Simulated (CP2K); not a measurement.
# HgSe at PBE/DZVP: moving one setting at a time

Aim: start from a run with usual settings and see what each changed setting does to the results.

Computed with CP2K 2026.2 (PBE/DZVP, atoms fixed, no spin polarisation, unless a step's input says otherwise).

## Step 1: The structure to begin with

Symmetry: F-43m, No. 216, cubic system. Conventional cell: a = 6.185 Å, b = 6.185 Å, c = 6.185 Å, α = 90.00°, β = 90.00°, γ = 90.00°. Around Hg (site symmetry -43m) lie 4 Se at 2.68 Å. Around Se (site symmetry -43m) lie 4 Hg at 2.68 Å.

Coordinates:

```
Hg Se
1.0
     4.37370    0.00000    0.00000
     2.18685    3.78774    0.00000
     2.18685    1.26258    3.57111
Hg Se
1 1
Direct
  0.00000 0.00000 0.00000
  0.25000 0.25000 0.25000
```

## Step 2: The reference run

A small atomic basis brings errors of its own in gap and pressure, and the grid adds noise to the pressure.

Contents of run.inp:

```
&GLOBAL
 PROJECT run
 RUN_TYPE ENERGY_FORCE
 PRINT_LEVEL LOW
&END GLOBAL
&FORCE_EVAL
 METHOD QS
 STRESS_TENSOR ANALYTICAL
 &DFT
  BASIS_SET_FILE_NAME BASIS_MOLOPT
  POTENTIAL_FILE_NAME GTH_POTENTIALS
  &QS
   EXTRAPOLATION USE_GUESS
  &END QS
  &MGRID
   CUTOFF 350
   REL_CUTOFF 50
  &END MGRID
  &XC
   &XC_FUNCTIONAL PBE
   &END XC_FUNCTIONAL
  &END XC
  &KPOINTS
   SCHEME MONKHORST-PACK 5 5 5
   SYMMETRY F
   FULL_GRID F
  &END KPOINTS
  &SCF
   ADDED_MOS 8
   EPS_SCF 1e-6
   MAX_SCF 80
   &DIAGONALIZATION
   &END DIAGONALIZATION
   &MIXING
    METHOD BROYDEN_MIXING
    ALPHA 0.3
   &END MIXING
   &SMEAR
    METHOD FERMI_DIRAC
    ELECTRONIC_TEMPERATURE [K] 232
   &END SMEAR
   &PRINT
    &ITERATION_INFO
    &END ITERATION_INFO
   &END PRINT
  &END SCF
  &PRINT
   &BAND_STRUCTURE
    FILE_NAME bands.bs
    ADDED_MOS 6
    &KPOINT_SET
     UNITS B_VECTOR
     SPECIAL_POINT 0.00000000 0.00000000 0.00000000
     NPOINTS 0
    &END KPOINT_SET
    &KPOINT_SET
     UNITS B_VECTOR
     SPECIAL_POINT -0.50000000 -0.50000000 0.00000000
     NPOINTS 0
    &END KPOINT_SET
    &KPOINT_SET
     UNITS B_VECTOR
     SPECIAL_POINT -0.37500000 -0.37500000 0.25000000
     NPOINTS 0
    &END KPOINT_SET
    &KPOINT_SET
     UNITS B_VECTOR
     SPECIAL_POINT -0.37500000 0.00000000 0.37500000
     NPOINTS 0
    &END KPOINT_SET
    &KPOINT_SET
     UNITS B_VECTOR
     SPECIAL_POINT 0.00000000 0.00000000 0.50000000
     NPOINTS 0
    &END KPOINT_SET
    &KPOINT_SET
     UNITS B_VECTOR
     SPECIAL_POINT -0.50000000 -0.25000000 0.25000000
     NPOINTS 0
    &END KPOINT_SET
   &END BAND_STRUCTURE
  &END PRINT
 &END DFT
 &SUBSYS
  &CELL
   A 4.37370245 0.00000000 0.00000000
   B 2.18685122 3.78773743 0.00000000
   C 2.18685122 1.26257914 3.57111309
  &END CELL
  &COORD
   SCALED
   Hg -0.00000000 0.00000000 0.00000000
   Se 0.25000000 0.25000000 0.25000000
  &END COORD
  &KIND Hg
   BASIS_SET DZVP-MOLOPT-SR-GTH
   POTENTIAL GTH-PBE
  &END KIND
  &KIND Se
   BASIS_SET DZVP-MOLOPT-SR-GTH
   POTENTIAL GTH-PBE
  &END KIND
 &END SUBSYS
 &PRINT
  &STRESS_TENSOR
  &END STRESS_TENSOR
  &FORCES
  &END FORCES
 &END PRINT
&END FORCE_EVAL
```

Command:

```
> cp2k.psmp -i run.inp
```

The program printed (excerpt; [...] marks lines left out):

```text
CP2K| version string:                                       CP2K version 2026.2
[...]
                             - Atoms:                                          2
[...]
                             - Spherical basis functions:                     38
[...]
 Number of electrons:                                                         18
[...]
     1 NoMix/Diag. 0.30E+00    0.9     1.18774125       -50.6709071527 -5.07E+01
[...]
    11 Broy./Diag. 0.30E+00    1.3     0.00000015       -50.5681369584 -1.76E-06
  *** SCF run converged in    11 steps ***
[...]
  Overlap energy of the core charge distribution:               0.00000000208052
  Self energy of the core charge distribution:                -91.17862619564360
  Core Hamiltonian energy:                                     26.41752574057911
  Hartree energy:                                              22.21760689251996
  Exchange-correlation energy:                                 -8.02462095074257
  Electronic entropic energy:                                  -0.00002244717862
  Fermi energy:                                                 0.13131700578322
  Total energy:                                               -50.56813695838519
  Total energy (extrapolated to T->0):                        -50.56812573479588
[...]
 ENERGY| Total FORCE_EVAL ( QS ) energy [hartree]            -50.568136429116620
 FORCES| Atomic forces [hartree/bohr]
 FORCES|   Atom     x               y               z               |f|
 FORCES|      1 -4.17840951E-09 -2.36461977E-09 -1.42503775E-09   5.00811994E-09
 FORCES|      2  5.60426567E-09  3.18784711E-09  2.00715485E-09   6.75269083E-09
 FORCES| Sum     1.42585616E-09  8.23227334E-10  5.82117090E-10
 FORCES| Total atomic force                                       1.74631880E-09
 STRESS| Analytical stress tensor [bar]
 STRESS|                        x                   y                   z
 STRESS|      x        2.40016872587E+04  -1.62445692224E-01  -1.14866456920E-01
 STRESS|      y       -1.62445692224E-01   2.40018751660E+04  -6.63967546868E-02
 STRESS|      z       -1.14866456920E-01  -6.63967546868E-02   2.40019237326E+04
 STRESS| 1/3 Trace                                             2.40018287191E+04
 STRESS| Determinant                                           1.38271602659E+13
[...]
```

It took 16 s on 2 threads of Arm Neoverse N1, shared host; peak memory 0.25 GiB.

No gap; pressure 2.4 GPa.

## Step 3: Change: CUTOFF = 200

Edit run.inp of step 2 so:

```diff
@@ -15,3 +15,3 @@
   &MGRID
-   CUTOFF 350
+   CUTOFF 200
    REL_CUTOFF 50
```

Command:

```
> cp2k.psmp -i run.inp
```

The program printed (excerpt; [...] marks lines left out):

```text
CP2K| version string:                                       CP2K version 2026.2
[...]
                             - Atoms:                                          2
[...]
                             - Spherical basis functions:                     38
[...]
 Number of electrons:                                                         18
[...]
     1 NoMix/Diag. 0.30E+00    0.7     1.18774381       -50.6709035446 -5.07E+01
[...]
    11 Broy./Diag. 0.30E+00    1.2     0.00000015       -50.5681329340 -1.76E-06
  *** SCF run converged in    11 steps ***
[...]
  Overlap energy of the core charge distribution:               0.00000000208052
  Self energy of the core charge distribution:                -91.17862619564360
  Core Hamiltonian energy:                                     26.41752217936941
  Hartree energy:                                              22.21760948983916
  Exchange-correlation energy:                                 -8.02461596251247
  Electronic entropic energy:                                  -0.00002244717860
  Fermi energy:                                                 0.13131724501759
  Total energy:                                               -50.56813293404558
  Total energy (extrapolated to T->0):                        -50.56812171045627
[...]
 ENERGY| Total FORCE_EVAL ( QS ) energy [hartree]            -50.568132405726416
 FORCES| Atomic forces [hartree/bohr]
 FORCES|   Atom     x               y               z               |f|
 FORCES|      1 -1.29439797E-08 -7.42543214E-09 -5.00356202E-09   1.57391006E-08
 FORCES|      2  1.26853439E-08  7.27610546E-09  4.89799556E-09   1.54223870E-08
 FORCES| Sum    -2.58635856E-10 -1.49326679E-10 -1.05566458E-10
 FORCES| Total atomic force                                       3.16757384E-10
 STRESS| Analytical stress tensor [bar]
 STRESS|                        x                   y                   z
 STRESS|      x        2.39852992654E+04  -1.40756798498E+00  -9.95300855830E-01
 STRESS|      y       -1.40756798498E+00   2.39869249161E+04  -5.74715775573E-01
 STRESS|      z       -9.95300855830E-01  -5.74715775573E-01   2.39873329185E+04
 STRESS| 1/3 Trace                                             2.39865190333E+04
 STRESS| Determinant                                           1.38007178652E+13
[...]
```

Run time: 16 s. Hardware: 2 threads of Arm Neoverse N1, shared host; peak memory 0.2 GiB.

Neither run has a gap; the energy moves by +0.1 meV/atom.

## Step 4: Change: XC_FUNCTIONAL = OLYP

Edit run.inp of step 3 so:

```diff
@@ -15,3 +15,3 @@
   &MGRID
-   CUTOFF 200
+   CUTOFF 350
    REL_CUTOFF 50
@@ -19,3 +19,3 @@
   &XC
-   &XC_FUNCTIONAL PBE
+   &XC_FUNCTIONAL OLYP
    &END XC_FUNCTIONAL
```

Command:

```
> cp2k.psmp -i run.inp
```

The program printed (excerpt; [...] marks lines left out):

```text
CP2K| version string:                                       CP2K version 2026.2
[...]
                             - Atoms:                                          2
[...]
                             - Spherical basis functions:                     38
[...]
 Number of electrons:                                                         18
[...]
     1 NoMix/Diag. 0.30E+00    1.0     1.25114250       -50.6638908178 -5.07E+01
[...]
    11 Broy./Diag. 0.30E+00    1.1     0.00000091       -50.5611893692  1.05E-06
  *** SCF run converged in    11 steps ***
[...]
  Overlap energy of the core charge distribution:               0.00000000208052
  Self energy of the core charge distribution:                -91.17862619564360
  Core Hamiltonian energy:                                     26.58073227069982
  Hartree energy:                                              22.09160672654881
  Exchange-correlation energy:                                 -8.05487972560240
  Electronic entropic energy:                                  -0.00002244723602
  Fermi energy:                                                 0.13760019139422
  Total energy:                                               -50.56118936915284
  Total energy (extrapolated to T->0):                        -50.56117814553483
[...]
 ENERGY| Total FORCE_EVAL ( QS ) energy [hartree]            -50.561188172261296
 FORCES| Atomic forces [hartree/bohr]
 FORCES|   Atom     x               y               z               |f|
 FORCES|      1 -7.01004038E-09 -4.00743652E-09 -2.62783054E-09   8.49150793E-09
 FORCES|      2  1.84667439E-08  1.06219506E-08  7.30493924E-09   2.25212922E-08
 FORCES| Sum     1.14567036E-08  6.61451404E-09  4.67710870E-09
 FORCES| Total atomic force                                       1.40315073E-08
 STRESS| Analytical stress tensor [bar]
 STRESS|                        x                   y                   z
 STRESS|      x        3.62260093585E+04  -1.40863524694E+00  -9.96055494600E-01
 STRESS|      y       -1.40863524694E+00   3.62276362394E+04  -5.75136978637E-01
 STRESS|      z       -9.96055494600E-01  -5.75136978637E-01   3.62280444568E+04
 STRESS| 1/3 Trace                                             3.62272300182E+04
 STRESS| Determinant                                           4.75450582977E+13
[...]
```

Wall time 16 s (2 threads of Arm Neoverse N1, shared host); peak memory 0.25 GiB.

Totals of another method or basis aren't compared here.

## Step 5: Change: REL_CUTOFF = 30

Edit run.inp of step 4 so:

```diff
@@ -16,6 +16,6 @@
    CUTOFF 350
-   REL_CUTOFF 50
+   REL_CUTOFF 30
   &END MGRID
   &XC
-   &XC_FUNCTIONAL OLYP
+   &XC_FUNCTIONAL PBE
    &END XC_FUNCTIONAL
```

Command:

```
> cp2k.psmp -i run.inp
```

The program printed (excerpt; [...] marks lines left out):

```text
CP2K| version string:                                       CP2K version 2026.2
[...]
                             - Atoms:                                          2
[...]
                             - Spherical basis functions:                     38
[...]
 Number of electrons:                                                         18
[...]
     1 NoMix/Diag. 0.30E+00    0.7     1.18803844       -50.6709226126 -5.07E+01
[...]
    11 Broy./Diag. 0.30E+00    0.9     0.00000014       -50.5681507982 -1.75E-06
  *** SCF run converged in    11 steps ***
[...]
  Overlap energy of the core charge distribution:               0.00000000208052
  Self energy of the core charge distribution:                -91.17862619564360
  Core Hamiltonian energy:                                     26.41746292577680
  Hartree energy:                                              22.21764889010815
  Exchange-correlation energy:                                 -8.02461397382145
  Electronic entropic energy:                                  -0.00002244675004
  Fermi energy:                                                 0.13130543734073
  Total energy:                                               -50.56815079824965
  Total energy (extrapolated to T->0):                        -50.56813957487463
[...]
 ENERGY| Total FORCE_EVAL ( QS ) energy [hartree]            -50.568150276877873
 FORCES| Atomic forces [hartree/bohr]
 FORCES|   Atom     x               y               z               |f|
 FORCES|      1 -1.39699510E-05 -8.06550731E-06 -5.70292820E-06   1.71095099E-05
 FORCES|      2  2.67041625E-05  1.54176076E-05  1.09016476E-05   3.27056699E-05
 FORCES| Sum     1.27342115E-05  7.35210030E-06  5.19871943E-06
 FORCES| Total atomic force                                       1.55961600E-05
 STRESS| Analytical stress tensor [bar]
 STRESS|                        x                   y                   z
 STRESS|      x        2.41319385330E+04   4.87491820624E+01   3.44708766777E+01
 STRESS|      y        4.87491820624E+01   2.40756481565E+04   1.99016915105E+01
 STRESS|      z        3.44708766777E+01   1.99016915105E+01   2.40615771494E+04
 STRESS| 1/3 Trace                                             2.40897212796E+04
 STRESS| Determinant                                           1.39794900290E+13
[...]
```

Wall time 13 s (2 threads of Arm Neoverse N1, shared host); peak memory 0.25 GiB.

Neither run has a gap; the energy moves by -0.2 meV/atom.

## Step 6: Change: KPOINTS = 7x7x7

Edit run.inp of step 5 so:

```diff
@@ -16,3 +16,3 @@
    CUTOFF 350
-   REL_CUTOFF 30
+   REL_CUTOFF 50
   &END MGRID
@@ -23,3 +23,3 @@
   &KPOINTS
-   SCHEME MONKHORST-PACK 5 5 5
+   SCHEME MONKHORST-PACK 7 7 7
    SYMMETRY F
```

Command:

```
> cp2k.psmp -i run.inp
```

The program printed (excerpt; [...] marks lines left out):

```text
CP2K| version string:                                       CP2K version 2026.2
[...]
                             - Atoms:                                          2
[...]
                             - Spherical basis functions:                     38
[...]
 Number of electrons:                                                         18
[...]
     1 NoMix/Diag. 0.30E+00    1.4     1.18685834       -50.6709071527 -5.07E+01
[...]
    11 Broy./Diag. 0.30E+00    1.7     0.00000018       -50.5687503645 -8.86E-07
  *** SCF run converged in    11 steps ***
[...]
  Overlap energy of the core charge distribution:               0.00000000208052
  Self energy of the core charge distribution:                -91.17862619564360
  Core Hamiltonian energy:                                     26.41388241401673
  Hartree energy:                                              22.21984442149497
  Exchange-correlation energy:                                 -8.02384279493485
  Electronic entropic energy:                                  -0.00000821149648
  Fermi energy:                                                 0.13104643547118
  Total energy:                                               -50.56875036448274
  Total energy (extrapolated to T->0):                        -50.56874625873450
[...]
 ENERGY| Total FORCE_EVAL ( QS ) energy [hartree]            -50.568749876949660
 FORCES| Atomic forces [hartree/bohr]
 FORCES|   Atom     x               y               z               |f|
 FORCES|      1 -4.18498258E-09 -2.36911506E-09 -1.43178307E-09   5.01764766E-09
 FORCES|      2  5.61050720E-09  3.19213953E-09  2.01376642E-09   6.76186373E-09
 FORCES| Sum     1.42552463E-09  8.23024465E-10  5.81983354E-10
 FORCES| Total atomic force                                       1.74590789E-09
 STRESS| Analytical stress tensor [bar]
 STRESS|                        x                   y                   z
 STRESS|      x        2.29759815103E+04  -1.62784321200E-01  -1.15105882373E-01
 STRESS|      y       -1.62784321200E-01   2.29761698313E+04  -6.65288363298E-02
 STRESS|      z       -1.15105882373E-01  -6.65288363298E-02   2.29762185425E+04
 STRESS| 1/3 Trace                                             2.29761232947E+04
 STRESS| Determinant                                           1.21291469904E+13
[...]
```

Wall time 23 s (2 threads of Arm Neoverse N1, shared host); peak memory 0.26 GiB.

Neither run has a gap; the energy moves by -8.3 meV/atom.

## Step 7: Change: ALPHA = 0.05

Edit run.inp of step 6 so:

```diff
@@ -23,3 +23,3 @@
   &KPOINTS
-   SCHEME MONKHORST-PACK 7 7 7
+   SCHEME MONKHORST-PACK 5 5 5
    SYMMETRY F
@@ -35,3 +35,3 @@
     METHOD BROYDEN_MIXING
-    ALPHA 0.3
+    ALPHA 0.05
    &END MIXING
```

Command:

```
> cp2k.psmp -i run.inp
```

The program printed (excerpt; [...] marks lines left out):

```text
CP2K| version string:                                       CP2K version 2026.2
[...]
                             - Atoms:                                          2
[...]
                             - Spherical basis functions:                     38
[...]
 Number of electrons:                                                         18
[...]
     1 NoMix/Diag. 0.50E-01    0.7     1.18774125       -50.6709071527 -5.07E+01
[...]
    11 Broy./Diag. 0.50E-01    1.1     0.00000028       -50.5681081533  1.42E-04
  *** SCF run converged in    11 steps ***
[...]
  Overlap energy of the core charge distribution:               0.00000000208052
  Self energy of the core charge distribution:                -91.17862619564360
  Core Hamiltonian energy:                                     26.41753227040599
  Hartree energy:                                              22.21762983385202
  Exchange-correlation energy:                                 -8.02462161680950
  Electronic entropic energy:                                  -0.00002244717862
  Fermi energy:                                                 0.13131749255927
  Total energy:                                               -50.56810815329319
  Total energy (extrapolated to T->0):                        -50.56809692970388
[...]
 ENERGY| Total FORCE_EVAL ( QS ) energy [hartree]            -50.568136429096782
 FORCES| Atomic forces [hartree/bohr]
 FORCES|   Atom     x               y               z               |f|
 FORCES|      1 -4.17858274E-09 -2.36472701E-09 -1.42511530E-09   5.00833716E-09
 FORCES|      2  5.60451531E-09  3.18799254E-09  2.00726141E-09   6.75299834E-09
 FORCES| Sum     1.42593257E-09  8.23265529E-10  5.82146104E-10
 FORCES| Total atomic force                                       1.74640886E-09
 STRESS| Analytical stress tensor [bar]
 STRESS|                        x                   y                   z
 STRESS|      x        2.40012155000E+04  -1.62446657246E-01  -1.14867122764E-01
 STRESS|      y       -1.62446657246E-01   2.40014034084E+04  -6.63971531609E-02
 STRESS|      z       -1.14867122764E-01  -6.63971531609E-02   2.40014519754E+04
 STRESS| 1/3 Trace                                             2.40013569612E+04
 STRESS| Determinant                                           1.38263449602E+13
[...]
```

Run time: 15 s. Hardware: 2 threads of Arm Neoverse N1, shared host; peak memory 0.25 GiB.

Neither run has a gap; the energy moves by 0.0 meV/atom.

## Step 8: Change: CUTOFF = 30

Edit run.inp of step 7 so:

```diff
@@ -15,3 +15,3 @@
   &MGRID
-   CUTOFF 350
+   CUTOFF 30
    REL_CUTOFF 50
@@ -35,3 +35,3 @@
     METHOD BROYDEN_MIXING
-    ALPHA 0.05
+    ALPHA 0.3
    &END MIXING
```

Command:

```
> cp2k.psmp -i run.inp
```

The program printed (excerpt; [...] marks lines left out):

```text
CP2K| version string:                                       CP2K version 2026.2
[...]
                             - Atoms:                                          2
[...]
                             - Spherical basis functions:                     38
[...]
 Number of electrons:                                                         18
[...]
     1 NoMix/Diag. 0.30E+00    0.6     1.18574887       -50.6913683094 -5.07E+01
[...]
    11 Broy./Diag. 0.30E+00    0.8     0.00000059       -50.5894250040 -4.92E-06
  *** SCF run converged in    11 steps ***
[...]
  Overlap energy of the core charge distribution:               0.00000000208052
  Self energy of the core charge distribution:                -91.17862619564360
  Core Hamiltonian energy:                                     26.44507409141480
  Hartree energy:                                              22.19568028950098
  Exchange-correlation energy:                                 -8.05153618710860
  Electronic entropic energy:                                  -0.00001700423621
  Fermi energy:                                                 0.13224855084087
  Total energy:                                               -50.58942500399036
  Total energy (extrapolated to T->0):                        -50.58941650187225
[...]
 ENERGY| Total FORCE_EVAL ( QS ) energy [hartree]            -50.589426370973882
 FORCES| Atomic forces [hartree/bohr]
 FORCES|   Atom     x               y               z               |f|
 FORCES|      1 -2.93266911E-03 -1.69317721E-03 -1.19725668E-03   3.59177126E-03
 FORCES|      2  3.44850369E-04  1.99099403E-04  1.40784244E-04   4.22353587E-04
 FORCES| Sum    -2.58781875E-03 -1.49407781E-03 -1.05647244E-03
 FORCES| Total atomic force                                       3.16941767E-03
 STRESS| Analytical stress tensor [bar]
 STRESS|                        x                   y                   z
 STRESS|      x        7.17103164193E+04   2.49194171788E+04   1.76206888399E+04
 STRESS|      y        2.49194171788E+04   4.29358521679E+04   1.01733093856E+04
 STRESS|      z        1.76206888399E+04   1.01733093856E+04   3.57422370331E+04
 STRESS| 1/3 Trace                                             5.01294685401E+04
 STRESS| Determinant                                           7.60345127296E+13
[...]
```

It took 12 s on 2 threads of Arm Neoverse N1, shared host; peak memory 0.17 GiB.

Neither run has a gap; the energy moves by -289.7 meV/atom.

## Step 9: What moved

| change | ends | gap (eV) | energy (meV/atom) | pressure (GPa) | time |
| --- | --- | --- | --- | --- | --- |
| none | converged | 0.00 | 0 | 2.4 | 16 s |
| CUTOFF = 200 | converged | 0.00 | +0.1 | 0.0 | 16 s |
| XC_FUNCTIONAL = OLYP | converged | 0.00 | – | +1.2 | 16 s |
| REL_CUTOFF = 30 | converged | 0.00 | -0.2 | 0.0 | 13 s |
| KPOINTS = 7x7x7 | converged | 0.00 | -8.3 | -0.1 | 23 s |
| ALPHA = 0.05 | converged | 0.00 | 0.0 | 0.0 | 15 s |
| CUTOFF = 30 | converged | 0.00 | -289.7 | +2.6 | 12 s |

The first row holds values, the others changes from it. Keys are the program's: temperature in eV (tblite) or K (CP2K), cutoffs in Ry, CUTOFP in Å. Among the numerical settings, CUTOFF = 30 moves the energy most (-289.7 meV/atom). The changed runs test settings; they are no properties of the crystal.
